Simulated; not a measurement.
# GeS2: relaxation and properties, part 3 of 3

The task, for GeS2: find the equilibrium cell, see whether it has a gap, which orbitals make up the states near it and how charge is shared and get the carriers' masses.

DFT r2SCAN, scalar-relativistic, plane waves, PAW. The steps go on from the part before.

## (6) Levels beside the edges

The input, input.yaml:

```yaml
crystal:
  lattice:
    - [-2.8390662249, 2.8390662249, 4.5078427936]
    - [2.8390662249, -2.8390662249, 4.5078427936]
    - [2.8390662249, 2.8390662249, -4.5078427936]
  atoms:
    - { symbol: Ge, position: [0.0, 0.0, 0.0] }
    - { symbol: Ge, position: [0.75, 0.25, 0.5] }
    - { symbol: S, position: [0.375, 0.3531360649, 0.4781360649] }
    - { symbol: S, position: [0.6468639351, 0.125, 0.0218639351] }
    - { symbol: S, position: [0.875, 0.8968639351, 0.5218639351] }
    - { symbol: S, position: [0.1031360649, 0.625, 0.9781360649] }
basis:
  ecutwfc: 500
kpoints:
  mp_grid: { grid: [6, 6, 6] }
hamiltonian:
  xc: r2scan
scf:
  occupations: { method: gaussian, width: 0.02 }
output:
  forces: false
  stress: false
  eigenvalues: true
  eigenstates:
    kpoints:
      - [0.0, 0.0, 0.0]
      - [-0.009037028, 0.009037028, 0.009037028]
      - [0.009037028, -0.009037028, -0.009037028]
      - [0.009037028, -0.009037028, 0.009037028]
      - [-0.009037028, 0.009037028, -0.009037028]
      - [0.014348909, 0.014348909, -0.014348909]
      - [-0.014348909, -0.014348909, 0.014348909]
      - [0.0, 0.0, 0.012780288]
      - [0.0, 0.0, -0.012780288]
      - [0.003756067, 0.016536355, -0.003756067]
      - [-0.003756067, -0.016536355, 0.003756067]
      - [0.016536355, 0.003756067, -0.003756067]
      - [-0.016536355, -0.003756067, 0.003756067]
      - [0.008284347, 0.008284347, 0.002150715]
      - [-0.008284347, -0.008284347, -0.002150715]
      - [0.458333, 0.458333, -0.458333]
      - [0.449295972, 0.467370028, -0.449295972]
      - [0.467370028, 0.449295972, -0.467370028]
      - [0.467370028, 0.449295972, -0.449295972]
      - [0.449295972, 0.467370028, -0.467370028]
      - [0.472681909, 0.472681909, -0.472681909]
      - [0.443984091, 0.443984091, -0.443984091]
      - [0.458333, 0.458333, -0.445552712]
      - [0.458333, 0.458333, -0.471113288]
      - [0.462089067, 0.474869355, -0.462089067]
      - [0.454576933, 0.441796645, -0.454576933]
      - [0.474869355, 0.462089067, -0.462089067]
      - [0.441796645, 0.454576933, -0.454576933]
      - [0.466617347, 0.466617347, -0.456182285]
      - [0.450048653, 0.450048653, -0.460483715]
    e_range: [-4.466126, 4.466126]
checkpoint:
  read: start.run
  write: ck
  compress: false
  write_wavefunctions: false
  write_every: 100000
```

Run with:

```bash
$ dft run input.yaml --threads 1 --pin off --max-ram 2560MiB --backend cpu --events-out ev --progress --plain --runs-dir out
```

Log:

```text
Warning: RAYON_NUM_THREADS=1 ignored (pool sized by the plan → 1); use --threads N
Engine: dft, x86_64-unknown-linux-gnu
Pseudopotentials: kind: paw
Pseudopotential: Ge, paw, valence charge 14, recommended cutoff 500 eV (meta_gga), Ge.paw
Pseudopotential: S, paw, valence charge 6, recommended cutoff 500 eV (meta_gga), S.paw
Functional definition: r2SCAN
  parameter k0 = 0.174
  parameter k1 = 0.065
  parameter a1 = 4.9479
  exchange = r2scan_x(k0 = k0, k1 = k1, a1 = a1)
  correlation = r2scan_c
Crystal: 6 atoms, lattice volume = 145.338 Å³
Basis set: ecut = 500 eV, 3705 PW (Γ), exchange–correlation on 180×180×180 points (64 copies of the dense FFT grid, shifted against one another)
Bands: 32, of which v1, the nominal top of the filled ones, is band 26 counted from 1 (25 counted from 0)
Symmetry: 8 space group operations
Space group: I-42d (ITA 122), of the structure as read, at distance tolerance 5.3e-5 Å
k-points: 30 of 216 (time reversal used)
Non-local potential: Ge, projectors of the file, l = 0: 2, l = 1: 2, l = 2: 3, l = 3: 1
Non-local potential: S, projectors of the file, l = 0: 2, l = 1: 2, l = 2: 2
PAW form: soft (Blöchl's): semilocal exchange-correlation on the pseudo side does not see the compensation charge
PAW frozen core: Ge, regenerated for the run's functional (the file was generated under x = pbe(κ = 0.804, μ = 0.2195149727645171), c = pbe(β = 0.06672455060314922))
PAW frozen core: S, regenerated for the run's functional (the file was generated under x = pbe(κ = 0.804, μ = 0.2195149727645171), c = pbe(β = 0.06672455060314922))
PAW one-centre angular grid: Ge, 590 points (default); XC on 160 Gauss nodes
PAW one-centre angular grid: S, 302 points (default); XC on 160 Gauss nodes
Initial density: read from a saved state, or passed on in memory by an earlier SCF of this step, an earlier step, the calling program or the single point that the run made first
Stability of the state it starts from, as read at its close in the unpolarized treatment: not read negative (Ritz values of 1 − χ₀K, real part plus size of imaginary part, from 0.97 to 1.8, by its mixing steps under the symmetry group of the SCF that read it)
Initial wavefunctions: pseudopotential atomic-orbital guess
Functional: x = r2scan, c = r2scan; τ floored in thin density (d = 2e-4 eV/Å³)
iter 1 solved again at ethr=1.27e-7 eV; its pass at ethr=3.10e-3 eV (dr2=6.58e-5 eV) is discarded
SCF iter   1: F=—  HF=-12231.445620 eV  |F-HF|=—  |Δ(HF+E_count)|=         —  Δρ=7.85e-6  dr2=8.22e-8  dr2_τ=8.47e-9  ethr=1.27e-7  ⟨swp⟩=3.6  Hψ=7308  notcnv=0
preconditioner: auto → Resta (q_TF=auto, 2.299 Å⁻¹)  ε∞=3.9  [insulator: Δε(μ)=2.989 eV  Ē_g=10.206 eV  σ=0.020 eV  W_gap=1.00  n_scr=26 (ndim 8)  ℏωp=17.4 eV  f_vac=0.052  D(μ)=0.00/eV (n_scr^D=0)  ε∞_Penn≈3.9]
SCF iter   2: F=-12231.445620 eV  HF=-12231.445620 eV  |F-HF|=2.61e-8  |Δ(HF+E_count)|=   4.41e-8  Δρ=4.47e-6  dr2=3.11e-8  dr2_τ=4.72e-10  ethr=1.58e-10  ⟨swp⟩=5.0  Hψ=2779  notcnv=0
SCF 1 converged in 2 iterations: F = -12231.445620 eV  dr2 = 3.11e-8
NSCF: frozen V_eff on 30 k-points
SCF converged after 2 iterations
Free energy (F): -12231.445620 eV
Harris-Foulkes:  -12231.445620 eV  (|F-HF|=2.61e-8)
Internal energy: -12231.445620 eV  (E = F + TS)
E sigma→0 (E₀):  -12231.445620 eV
Fermi energy:    5.146068 eV
--- Per-component energies (eV) ---
  E_band       = -483.230513
  E_kinetic    = 644.118333
  E_local      = -6678.402536  (includes V_loc(G=0)·N_el)
  E_nonlocal   = 959.033348
  E_hartree    = 2877.768521
  E_xc         = -502.051193
  E_vxc        = -510.112820  (∫ρ·V_xc dr)
  E_paw        = -6510.759424  (= ΣΔE_a)
  E_vpaw       = -679.083406  (= ΣTr[D̂ρ^β])
  E_aug_tail   = 0.000035  (compensation charges beyond the density's cutoff)
  E_vtau       = 25.679202  (kinetic-family band-sum trace: ∫τ·v_τ [+ j·A + Jᵃ·Aᵃ] dr)
  E_ewald      = -3018.542106
  E_core_change = -2.610599  (= ΣΔE_core)
  E_smearing   = -0.000000  (= −TS)
  E_closure    = 0.000000  (closes the sum)
  Σ components = -12231.445620   (vs F -12231.445620, Δ=0.00e0)
--- Band table (eV; the first three rows and the last of 30) ---
  k-point 0: bands = ["-21.3833", "-21.3660", "-21.3660", "-21.3617", "-21.3420", "-21.3420", "-21.3082", "-21.3069", "-21.3005", "-21.2968", "-11.0592", "-8.5847", "-8.5847", "-8.1078", "-5.5650", "-1.3437", "-1.0863", "-1.0863", "-0.1415", "0.4952", "2.0451", "2.1073", "2.1073", "3.3107", "3.3107", "3.6514", "6.8373", "7.3050", "7.4443", "9.4274", "9.4274", "10.1264"]
  k-point 1: bands = ["-21.3826", "-21.3687", "-21.3643", "-21.3592", "-21.3435", "-21.3433", "-21.3077", "-21.3058", "-21.3010", "-21.2972", "-10.9227", "-8.8372", "-8.6202", "-8.1874", "-5.2717", "-2.0915", "-0.9398", "-0.3523", "0.0852", "0.3901", "2.1258", "2.1449", "2.2582", "2.9014", "3.2291", "3.3917", "7.1566", "7.3949", "7.9016", "9.2319", "9.5653", "10.1686"]
  k-point 2: bands = ["-21.3805", "-21.3729", "-21.3599", "-21.3554", "-21.3476", "-21.3466", "-21.3062", "-21.3032", "-21.3024", "-21.2984", "-10.5395", "-9.3785", "-8.6611", "-8.3988", "-4.5946", "-2.9325", "-0.5051", "0.0274", "0.2156", "0.7497", "1.5600", "2.1813", "2.7127", "2.9038", "3.1861", "3.2332", "7.0760", "7.2314", "8.4140", "9.1460", "9.4952", "9.9487"]
  k-point 29: bands = ["-21.3724", "-21.3724", "-21.3685", "-21.3685", "-21.3392", "-21.3392", "-21.3064", "-21.3064", "-21.3000", "-21.3000", "-9.9787", "-9.9787", "-8.6758", "-8.6758", "-3.5177", "-3.5177", "-0.2686", "-0.2686", "1.4958", "1.4958", "1.7151", "1.7151", "1.8808", "1.8808", "3.3488", "3.3488", "6.6408", "6.6408", "7.7393", "7.7393", "9.5361", "9.5361"]
```

It took 26 s on 1 thread of Intel Xeon Platinum 8488C (Sapphire Rapids), shared host; peak memory 0.78 GiB.

The search puts the valence top at k = (0.000, 0.000, 0.000) and the conduction bottom at (0.458, 0.458, -0.458), 2.97 eV apart.

Curvature masses (electron masses; step 0.02 1/Å; n/a where the band is flat or the point is no extremum):

| carrier | band | x | y | z | [110] | [101] | [011] | [111] |
| --- | --- | --- | --- | --- | --- | --- | --- | --- |
| hole | 26 | 1.00 | 1.00 | 0.37 | 1.00 | 0.55 | 0.55 | 0.64 |
| electron | 27 | 1.08 | 1.08 | 0.60 | 1.06 | 0.77 | 0.77 | 0.84 |

## (7) Summary of results

This closing draws on all 3 parts. Changes of volume or cell count from the first structure of part 1.

| quantity | value |
| --- | --- |
| relaxed cell (conventional) | a = 5.678 Å, b = 5.678 Å, c = 9.016 Å, α = 90.00°, β = 90.00°, γ = 90.00° |
| space group (0.01 Å) | I-42d (No. 122) |
| volume | 24.22 Å³/atom |
| formation energy (elements from runs with the same settings, not shown) | -0.40 eV/atom |
| gap | 2.97 eV, indirect on the path |
| Bader charges | Ge +1.42, S -0.71 e |
| gap over the zone | 2.97 eV, indirect |
| valence top, conduction bottom (fractional k) | (0.000, 0.000, 0.000), (0.458, 0.458, -0.458) |
| hole masses | 0.37 to 1.00 m0 along the directions sampled |
| electron masses | 0.60 to 1.08 m0 along the directions sampled |

In words: The cell grew by 5.9 % in volume on relaxing. It has a gap of 2.97 eV, with the valence top at Γ and the conduction bottom between Γ and M on the path. Of the projected weight, the top eV of the valence band is S 3p (97 %), and the lowest eV of the conduction band S 3p (53 %) and Ge 4s (33 %). The charge transfer is moderate (1.4 e by Bader), and the ELF peak of 0.85 on the S–Ge line shows directed, polar covalent bonding. The curvatures give 0.60 to 1.08 m0 for electrons and 0.37 to 1.00 m0 for holes. These cover the sampled directions only.
